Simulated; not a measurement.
# ZrS3: biaxial strain in the a-b plane

One table from this session's results is given with a row withheld; the runs are named, their logs left out.

Method: DFT PBE, scalar-relativistic, plane waves, PAW.

2 further runs of the same task are left out: 2 set aside as unsound or not needed.

## The system as given

It takes space group P2_1/m (No. 11, monoclinic). The conventional cell has a = 5.194 Å, b = 3.650 Å, c = 9.853 Å, α = 90.00°, β = 96.39°, γ = 90.00°. Zr (site symmetry m) has 8 S at 2.61 to 2.75 Å as nearest neighbours. Around S (site symmetry m) lie 1 S at 2.08 Å and 2 Zr at 2.62 Å. S (site symmetry m) is surrounded by 4 Zr at 2.61 to 2.75 Å. Around S (site symmetry m) lie 1 S at 2.08 Å and 2 Zr at 2.63 Å.

As a file:

```cif
data_structure
_symmetry_space_group_name_H-M 'P2_1/m'
_symmetry_Int_Tables_number 11
_cell_length_a 5.1943
_cell_length_b 3.6500
_cell_length_c 9.8527
_cell_angle_alpha 90.000
_cell_angle_beta 96.388
_cell_angle_gamma 90.000
_cell_volume 185.64
loop_
_atom_site_label
_atom_site_type_symbol
_atom_site_symmetry_multiplicity
_atom_site_Wyckoff_symbol
_atom_site_fract_x
_atom_site_fract_y
_atom_site_fract_z
_atom_site_occupancy
Zr1 Zr 2 e 0.27975 0.75000 0.64135 1
S1 S 2 e 0.88728 0.75000 0.19836 1
S2 S 2 e 0.23958 0.25000 0.45016 1
S3 S 2 e 0.51384 0.25000 0.80219 1
```

It goes back to an entry of the Materials Project, which need not be the stable form.

It is the result of an earlier relaxation at this level (volume 23.20 Å³/atom; gap on the mesh: 1.14 eV).

The first run:

input.yaml

```yaml
crystal:
  lattice:
    - [5.1942992427, 0.0, 0.0]
    - [0.0, 3.6499881256, 0.0]
    - [-1.0962694513, 0.0, 9.7915446639]
  atoms:
    - { symbol: Zr, position: [0.279749817, 0.75, 0.6413475683] }
    - { symbol: Zr, position: [0.720250183, 0.25, 0.3586524317] }
    - { symbol: S, position: [0.8872833988, 0.75, 0.1983618658] }
    - { symbol: S, position: [0.1127166012, 0.25, 0.8016381342] }
    - { symbol: S, position: [0.2395797459, 0.25, 0.4501641779] }
    - { symbol: S, position: [0.7604202541, 0.75, 0.5498358221] }
    - { symbol: S, position: [0.5138412534, 0.25, 0.8021933091] }
    - { symbol: S, position: [0.4861587466, 0.75, 0.1978066909] }
basis:
  ecutwfc: 420
kpoints:
  mp_grid: { grid: [6, 8, 4] }
hamiltonian:
  xc: pbe
scf:
  occupations: { method: gaussian, width: 0.02 }
output:
  forces: true
  stress: true
  eigenvalues: true
```

Started as:

```sh
$ dft run input.yaml --threads 2 --pin off --max-ram 5120MiB --backend cpu --events-out ev --progress --plain --runs-dir out
```

Steps of the session up to this table: Reference cell for the strains; Seeking the band edges; At -1.0 %; Band edges over the zone at -1.0 %; At +1.0 %; Seeking the band edges at +1.0 %; At -2.0 %; The gap over the whole zone at -2.0 %; The cell strained by +2.0 %; Seeking the band edges at +2.0 %.

One table of the session follows, with a row left open; its other results are not shown here.

It belongs to the step «Energy, stress and gap against strain». Lengths are those of the vectors of the cell that was run; stresses in GPa:

| strain (%) | ΔE (meV/atom) | a (Å) | b (Å) | c (Å) |
| --- | --- | --- | --- | --- |
| -2.0 | 7.4 | 5.090 | 3.577 | 10.003 |
| -1.0 | ? | ? | ? | ? |
| +0.0 | 0.0 | 5.194 | 3.650 | 9.853 |
| +1.0 | 1.7 | 5.246 | 3.686 | 9.862 |
| +2.0 | 6.7 | 5.298 | 3.723 | 9.804 |

Estimate the missing values for strain (%) = -1.0.

Worked estimate for «ΔE (meV/atom)». A straight line through the neighbours (-2.0, 7.4) and (0.0, 0.0) gives 7.4 + (0.0 − 7.4) × (-1.0 + 2.0) / (0.0 + 2.0) = 3.7; a parabola fitted to 3 rows on both sides gives 1.9.

**Answer.** ΔE (meV/atom): 1.8; a (Å): 5.142; b (Å): 3.613; c (Å): 9.946. In «ΔE (meV/atom)» the line misses by +1.9 and the parabola by +0.1.

ΔE is over the unstrained cell. Stress in GPa, positive in compression, on the Cartesian axes of the input.

Limits of these values: Layers here are held mostly by dispersion, which this level lacks, so their spacing and the stiffness across them are unreliable there.

Time and hardware: 11 timed runs behind this (inputs of 8 atoms) took 13 s to 3 min of wall time each (median 54 s), on 2 threads of Arm Neoverse V2 or Intel Xeon Platinum 8259CL (Skylake/Cascade Lake). Of these: PBE single point, 13 s; PBE cell relaxation (5 runs), 78 s to 3 min each. This isn't a like-for-like benchmark. The hosts were shared, so the times are rough. The program was a development build.
